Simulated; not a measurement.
Space group P4_2/mnm (No. 136). a = 4.723 Å, b = 4.723 Å, c = 3.265 Å, α = 90.00°, β = 90.00°, γ = 90.00°
| atom | site | symmetry | x | y | z |
| --- | --- | --- | --- | --- | --- |
| W | 2a | m.mm | 0.0000 | 0.0000 | 0.0000 |
| O | 4f | m.2m | 0.3021 | 0.3021 | 0.0000 |

Equation of state of this WO2 structure (not necessarily the ground state), with shape and atoms relaxed at each volume where symmetry leaves them free. Method: DFT PBE+U, scalar-relativistic, plane waves, PAW.

Settings: cutoff 420 eV, Γ-centred mesh 6×6×8 on the computed 6-atom cell, Gaussian smearing of 0.02 eV; U_eff W 6.20 eV on the d shells (Löwdin-orthogonalised atomic orbitals); collinear spin.

```json
{"V (Å³/atom)": "11.048", "E − E(largest V) (meV/atom)": "9.62", "P (GPa)": "26.45", "gap on mesh (eV)": "0.34"}
{"V (Å³/atom)": "11.413", "E − E(largest V) (meV/atom)": "-38.54", "P (GPa)": "16.23", "gap on mesh (eV)": "0.45"}
{"V (Å³/atom)": "11.777", "E − E(largest V) (meV/atom)": "-65.21", "P (GPa)": "7.48", "gap on mesh (eV)": "0.55"}
{"V (Å³/atom)": "12.141", "E − E(largest V) (meV/atom)": "-73.50", "P (GPa)": "0.00", "gap on mesh (eV)": "0.62"}
{"V (Å³/atom)": "12.505", "E − E(largest V) (meV/atom)": "-66.05", "P (GPa)": "-6.39", "gap on mesh (eV)": "0.68"}
{"V (Å³/atom)": "12.869", "E − E(largest V) (meV/atom)": "-45.22", "P (GPa)": "-11.82", "gap on mesh (eV)": "0.72"}
{"V (Å³/atom)": "13.355", "E − E(largest V) (meV/atom)": "0.00", "P (GPa)": "-17.82", "gap on mesh (eV)": "0.75"}
```

Task: Fit a third-order Birch–Murnaghan equation to E(V).

Result: V0 = 12.14 Å³/atom, B0 = 229 GPa, B0' = 4.3.

The state reached may not be the lowest one. Spin-orbit coupling is left out, which matters for the bands of heavy elements.

Cost: 7 runs of about 7.7 core-minutes in all, on Intel Xeon Platinum 8488C (Sapphire Rapids) (shared hosts).